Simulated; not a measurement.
# Fe3Si (P4/mmm): reference runs, part 2 of 2

## (3) Single point, PBEsol, collinear spin, ferromagnetic start (atoms moved at random, drawn with an rms of 0.05 Å)

File input.yaml:

```yaml
crystal:
  lattice:
    - [2.835638, 0.0, 0.0]
    - [0.0, 2.835638, 0.0]
    - [0.0, 0.0, 5.507041]
  atoms:
    - { symbol: Fe, position: [0.480567, 0.492675, 0.234111], spin: 3.0 }
    - { symbol: Fe, position: [-0.002925, -0.010038, 0.495059], spin: 3.0 }
    - { symbol: Fe, position: [0.484484, 0.51316, 0.762674], spin: 3.0 }
    - { symbol: Si, position: [0.002113, 0.006111, 0.0036] }
kpoints:
  mp_grid: { grid: [9, 9, 5] }
scf:
  occupations: { method: fermi_dirac, width: 0.05 }
hamiltonian:
  xc: pbesol
  pseudopotentials: { kind: all_electron, lapw: { basis_error: 0.001 } }
magnetization:
  spin_polarized: true
output:
  forces: true
  stress: true
  eigenvalues: true
  populations: true
```

Potentials or basis: all-electron LAPW, scalar-relativistic.

Launch:

```sh
dft run input.yaml --threads 4 --pin off --max-ram 12288MiB --backend cpu --events-out ev --progress --plain --runs-dir out
```

Standard output:

```text
Warning: RAYON_NUM_THREADS=4 ignored (pool sized by the plan → 4); use --threads N
Fe: projections on atomic orbitals take those of the free atom 1s2 2s2 2p6 3s2 3p6 3d6 4s2, of charge +0.00 (hamiltonian.pseudopotentials.projection_atoms)
Si: projections on atomic orbitals take those of the free atom 1s2 2s2 2p6 3s2 3p2, of charge +0.00 (hamiltonian.pseudopotentials.projection_atoms)
LAPW: plane waves up to 9.202 Å⁻¹, error target 1.0e-3 eV per atom; small_component_spin mean_spin; Si in spheres of 1.099 Å, 12 of its electrons in bands, Dirac shells []; Fe in spheres of 1.216 Å, 16 of its electrons in bands, Dirac shells [] (how accurate: hamiltonian.pseudopotentials.lapw.basis_error, Limitations)
Engine: dft, aarch64-unknown-linux-gnu
Pseudopotentials: kind: all_electron
Pseudopotential: Fe, LAPW, valence charge 16, lapw/all_electron/scalar/gaussian/Fe, Koelling and Harmon's equation, gaussian nucleus
Pseudopotential: Si, LAPW, valence charge 12, lapw/all_electron/scalar/gaussian/Si, Koelling and Harmon's equation, gaussian nucleus
Functional definition: PBEsol
  exchange = pbesol_x
  correlation = pbesol_c
Crystal: 4 atoms, lattice volume = 44.281 Å³
Basis set: ecut = 322.6484826797577 eV, 577 PW (Γ), exchange–correlation at level 2
Bands: 42, of which v1, the nominal top of the filled ones, is band 30 counted from 1 (29 counted from 0)
Symmetry: 1 space group operations
Space group: P1 (ITA 1), of the structure as read, at distance tolerance 3.5e-5 Å
Magnetic group: BNS 1.1 (UNI 1), of the structure as read, at distance tolerance 3.5e-5 Å
k-points: 203 of 405 (time reversal used)
Non-local potential: Fe, projectors of the file, none
Non-local potential: Si, projectors of the file, none
Initial density: superposition of atomic densities (chi_scale 0.1, normalization cell)
Starting moments: Σ|m| = 9 μB on 3 of 4 sites
Initial wavefunctions: plane waves of lowest kinetic energy (no species holds an atomic orbital)
Functional: x = pbesol(κ = 0.804, μ = 0.12345679012345678), c = pbesol(β = 0.046)
iter 1 solved again at ethr=8.21e-4 eV; its pass at ethr=1.00e-1 eV (dr2=4.93e-1 eV) is discarded
SCF iter   1: F=—  HF=-111686.712267 eV  |F-HF|=—  |Δ(HF+E_count)|=         —  Δρ=5.46e-2 (↑4.72e-2 ↓5.46e-2)  dr2=4.92e-1  dr2_m=9.87e-1  M=5.644 μB ∫|m|=5.945 μB  β_m=0.30  ethr=8.21e-4  ⟨swp⟩=2.2  Hψ=119523  notcnv=0
Mixer restart at iter 1: flushing history
preconditioner: auto → Kerker (q_TF=auto, 2.870 Å⁻¹)  [metal: Δε(μ)=0.001 eV  Ē_g=8.941 eV  σ=0.050 eV  W_gap=0.00  n_scr=16 (ndim 8)  ℏωp=29.5 eV  f_vac=0.000  D(μ)=4.06/eV (n_scr^D=46)]
spin=Collinear: Kerker preconditioning applied to the charge; magnetization (m = ρ↑ − ρ↓) channel mixes plain (no charge-response kernel on spin).
SCF iter   2: F=—  HF=-111686.617481 eV  |F-HF|=—  |Δ(HF+E_count)|=   9.48e-2  Δρ=4.20e-2 (↑3.57e-2 ↓4.20e-2)  dr2=3.35e-1  dr2_m=5.74e-1  M=5.474 μB ∫|m|=5.815 μB  β_m=0.65  ethr=8.21e-4  ⟨swp⟩=2.0  Hψ=50210  notcnv=0
SCF iter   3: F=—  HF=-111686.686047 eV  |F-HF|=—  |Δ(HF+E_count)|=   6.86e-2  Δρ=1.39e-2 (↑1.08e-2 ↓1.39e-2)  dr2=4.35e-1  dr2_m=2.22e-2  M=4.758 μB ∫|m|=5.161 μB  β_m=0.50  ethr=5.58e-4  ⟨swp⟩=3.0  Hψ=52927  notcnv=0
iter 4 solved again at ethr=6.64e-6 eV; its pass at ethr=5.58e-4 eV (dr2=3.99e-3 eV) is discarded
SCF iter   4: F=—  HF=-111686.456389 eV  |F-HF|=—  |Δ(HF+E_count)|=   2.30e-1  Δρ=4.62e-3 (↑4.00e-3 ↓4.62e-3)  dr2=3.98e-3  dr2_m=6.67e-3  M=4.980 μB ∫|m|=5.404 μB  β_m=0.65  ethr=6.64e-6  ⟨swp⟩=2.0  Hψ=83597  notcnv=0
SCF iter   5: F=—  HF=-111686.468226 eV  |F-HF|=—  |Δ(HF+E_count)|=         —  Δρ=3.15e-3 (↑2.58e-3 ↓3.15e-3)  dr2=2.27e-2  dr2_m=5.31e-4  M=5.076 μB ∫|m|=5.490 μB  β_m=0.52  ethr=6.63e-6  ⟨swp⟩=3.0  Hψ=55012  notcnv=0
the basis was enlarged: its passes take 1.9 MiB over the memory plan, 4 of 4 planned eigensolver slots
SCF iter   6: F=—  HF=-111686.459178 eV  |F-HF|=—  |Δ(HF+E_count)|=   9.05e-3  Δρ=1.65e-3 (↑8.86e-4 ↓1.65e-3)  dr2=2.44e-3  dr2_m=3.56e-4  M=5.056 μB ∫|m|=5.464 μB  β_m=0.72  ethr=6.63e-6  ⟨swp⟩=2.9  Hψ=46733  notcnv=0
SCF iter   7: F=—  HF=-111686.458935 eV  |F-HF|=—  |Δ(HF+E_count)|=   2.43e-4  Δρ=4.52e-4 (↑3.80e-4 ↓4.52e-4)  dr2=4.75e-4  dr2_m=1.70e-5  M=5.039 μB ∫|m|=5.444 μB  β_m=0.73  ethr=4.07e-6  ⟨swp⟩=2.0  Hψ=45792  notcnv=0
SCF iter   8: F=—  HF=-111686.458910 eV  |F-HF|=—  |Δ(HF+E_count)|=   2.51e-5  Δρ=3.51e-4 (↑3.17e-4 ↓3.51e-4)  dr2=4.39e-4  dr2_m=2.46e-6  M=5.033 μB ∫|m|=5.438 μB  β_m=0.59  ethr=7.91e-7  ⟨swp⟩=2.0  Hψ=45796  notcnv=0
SCF iter   9: F=—  HF=-111686.458844 eV  |F-HF|=—  |Δ(HF+E_count)|=   6.67e-5  Δρ=1.48e-4 (↑1.48e-4 ↓9.03e-5)  dr2=3.92e-5  dr2_m=1.64e-6  M=5.030 μB ∫|m|=5.434 μB  β_m=0.79  ethr=7.32e-7  ⟨swp⟩=2.0  Hψ=45794  notcnv=0
SCF iter  10: F=—  HF=-111686.458847 eV  |F-HF|=—  |Δ(HF+E_count)|=   3.10e-6  Δρ=4.69e-5 (↑4.19e-5 ↓4.69e-5)  dr2=3.05e-7  dr2_m=6.74e-7  M=5.032 μB ∫|m|=5.435 μB  β_m=0.82  ethr=6.54e-8  ⟨swp⟩=2.0  Hψ=45795  notcnv=0
SCF iter  11: F=—  HF=-111686.458847 eV  |F-HF|=—  |Δ(HF+E_count)|=   8.67e-8  Δρ=1.25e-5 (↑1.25e-5 ↓9.92e-6)  dr2=3.89e-7  dr2_m=7.50e-9  M=5.033 μB ∫|m|=5.436 μB  β_m=0.85  ethr=5.09e-10  ⟨swp⟩=2.8  Hψ=48673  notcnv=0
SCF iter  12: F=—  HF=-111686.458847 eV  |F-HF|=—  |Δ(HF+E_count)|=   7.42e-8  Δρ=3.78e-6 (↑2.91e-6 ↓3.78e-6)  dr2=2.60e-8  dr2_m=4.39e-10  M=5.033 μB ∫|m|=5.436 μB  β_m=0.73  ethr=5.09e-10  ⟨swp⟩=2.0  Hψ=45795  notcnv=0
SCF iter  13: F=—  HF=-111686.458847 eV  |F-HF|=—  |Δ(HF+E_count)|=   1.01e-8  Δρ=3.35e-6 (↑3.07e-6 ↓3.35e-6)  dr2=3.21e-8  dr2_m=2.28e-9  M=5.033 μB ∫|m|=5.436 μB  β_m=0.62  ethr=4.33e-11  ⟨swp⟩=2.3  Hψ=45937  notcnv=0
SCF iter  14: F=—  HF=-111686.458847 eV  |F-HF|=—  |Δ(HF+E_count)|=   5.62e-9  Δρ=1.44e-6 (↑1.44e-6 ↓1.37e-6)  dr2=5.46e-9  dr2_m=4.91e-10  M=5.033 μB ∫|m|=5.437 μB  β_m=0.80  ethr=4.33e-11  ⟨swp⟩=2.0  Hψ=45795  notcnv=0
SCF iter  15: F=-111686.458847 eV  HF=-111686.458847 eV  |F-HF|=3.07e-8  |Δ(HF+E_count)|=  4.66e-10  Δρ=2.01e-6 (↑1.11e-6 ↓2.01e-6)  dr2=1.14e-8  dr2_m=1.39e-10  M=5.033 μB ∫|m|=5.437 μB  ethr=9.10e-12  ⟨swp⟩=2.0  Hψ=45795  notcnv=0
SCF 1 converged in 15 iterations: F = -111686.458847 eV  dr2 = 1.14e-8
SCF converged after 15 iterations
Magnetization: 5.0333 μB (32.5167 up, 27.4833 down)
Absolute magnetization: 5.4366 μB (∫|ρ↑−ρ↓|)
Spin contamination: 0.0892 ħ² per cell (⟨S²⟩ above its minimum at these occupations)
Per-site moments (μB) at R_I (Å): [(1.2348039609645305, 1.215549047133191), (2.699336371652695, 1.215549047133191), (1.2801879543476016, 1.215549047133191), (-0.05917804277849559, 1.0987072856887965)]
Free energy (F): -111686.458847 eV
Harris-Foulkes:  -111686.458847 eV  (|F-HF|=3.07e-8)
Internal energy: -111686.431061 eV  (E = F + TS)
E sigma→0 (E₀):  -111686.444954 eV
Entropy (-TS):   -0.027786 eV (-6.946 meV/atom)
Fermi energy:    18.445217 eV
--- Per-component energies (eV) ---
  E_band       = -1248.224732
  E_kinetic    = 113117.353154
  E_xc         = -5027.350083
  E_electrostatic = -219776.434131  (all electrons and nuclei)
  E_smearing   = -0.027786  (= −TS)
  E_closure    = 0.000000  (closes the sum)
  E_atoms      = -111650.309204  (free atoms, spherical and without spin; not in F)
  Σ components = -111686.458847   (vs F -111686.458847, Δ=0.00e0)
  Basis errors (estimates in eV, not in F): energy 2.4e-4 per atom: plane waves 2.0e-4 (1.1e-4 summed), levels above the bands 2.7e-97, relativity 1.3e-8, radial functions 4.0e-5, core shells 8.3e-9; eigenvalues (radial functions only) 6.2e-7; not estimated: angular momenta, meshes, grids; target (lapw.basis_error) 1.0e-3; muffin-tin radii Si 1.099 Å, Fe 1.216 Å
--- Forces (eV/Å), atoms counted from 1 ---
  atom   1  Fe     0.45499941     0.16815858     0.74533599
  atom   2  Fe    -0.26135469     0.22997314     0.27448114
  atom   3  Fe     0.30744638    -0.28264275    -0.64060575
  atom   4  Si    -0.50109266    -0.11548957    -0.37920781
  max |Σ_I F_I| component: 3.56e-6 eV/Å
--- Stress (GPa, compression-positive) ---
       -7.566182       0.071434       0.081405
        0.071434      -7.419684      -0.005199
        0.081405      -0.005199      -7.746285
  P = ⅓ Tr σ = -7.5774 GPa (-75.774 kbar)
--- Band table (eV; the first three rows and the last of 406) ---
  k-point 0 ↑: bands = ["-115.2241", "-71.5143", "-71.5141", "-71.4887", "-69.8014", "-68.5615", "-68.5516", "-36.0852", "-35.9000", "-35.8982", "-34.7920", "-34.7650", "-34.7642", "-34.7548", "-34.7511", "-34.6643", "6.2786", "11.9141", "12.6736", "13.9054", "14.3196", "15.7482", "16.0342", "16.0938", "16.3344", "16.3606", "16.4702", "16.4940", "17.2981", "17.7749", "18.1017", "18.1930", "18.2412", "19.1446", "23.5087", "23.5136", "25.9052", "26.3909", "29.3236", "30.7687", "30.7771", "32.4173"]
  k-point 1 ↑: bands = ["-115.2241", "-71.5143", "-71.5141", "-71.4887", "-69.8014", "-68.5615", "-68.5517", "-36.0854", "-35.9000", "-35.8982", "-34.7840", "-34.7664", "-34.7651", "-34.7532", "-34.7497", "-34.6732", "6.3748", "11.0665", "13.1892", "13.9606", "14.6785", "15.5285", "15.9705", "16.0062", "16.4171", "16.5025", "16.6138", "16.6755", "17.4191", "17.7169", "17.9750", "18.0048", "18.2264", "19.3635", "23.7793", "23.7844", "24.5928", "26.3919", "29.4153", "29.6428", "29.7218", "33.8036"]
  k-point 2 ↑: bands = ["-115.2241", "-71.5143", "-71.5141", "-71.4887", "-69.8013", "-68.5614", "-68.5518", "-36.0857", "-35.9000", "-35.8981", "-34.7730", "-34.7682", "-34.7599", "-34.7514", "-34.7470", "-34.6920", "6.5540", "10.2811", "13.4353", "14.0696", "15.1586", "15.2456", "15.9041", "15.9278", "16.4493", "16.7358", "16.9630", "16.9813", "17.5530", "17.5785", "17.6528", "17.6861", "18.2694", "20.3480", "22.3146", "24.2891", "24.2935", "26.3915", "28.4713", "28.4916", "29.5570", "34.1186"]
  k-point 202 ↓: bands = ["-115.2395", "-71.5359", "-71.5332", "-71.5091", "-67.1111", "-67.0618", "-66.6855", "-33.4517", "-33.4285", "-33.3819", "-33.3540", "-33.2949", "-33.2846", "-32.9550", "-32.8953", "-32.8702", "9.5390", "12.0045", "14.2077", "15.2093", "15.7819", "16.6135", "16.7368", "16.9322", "17.1838", "17.3525", "17.9744", "18.5140", "18.9837", "19.2961", "19.8034", "19.9525", "20.2737", "20.4349", "20.8372", "24.1888", "25.0241", "25.6342", "28.8147", "29.2871", "30.8361", "31.9040"]
--- Löwdin populations: 4 sites ---
  site symbol       q [e]    m [muB]
     0     Fe     25.7644     1.2391
     1     Fe     25.5652     2.7561
     2     Fe     25.7512     1.2863
     3     Si     14.3019    -0.1361
  spilling = 0.006710 (of n_electrons = 92.000000)
```

It took 2.8 min on 4 threads of Arm Neoverse V2, shared host; peak memory 1.9 GiB.

What came out:

```
Free energy            : -111686.4588 eV
Pressure               : -7.6 GPa
Largest force          : 0.889 eV/Å
Band gap on the k mesh : none (metal or under the smearing width)
Net moment             : 5.03 μB per cell
Absolute moment        : 5.44 μB per cell
Site moments           : Fe +1.23, +2.70, +1.28; Si -0.06 μB
```

Forces on the atoms (eV/Å):
```
Fe   0.455  0.168  0.745
Fe  -0.261  0.230  0.274
Fe   0.307 -0.283 -0.641
Si  -0.501 -0.115 -0.379
```
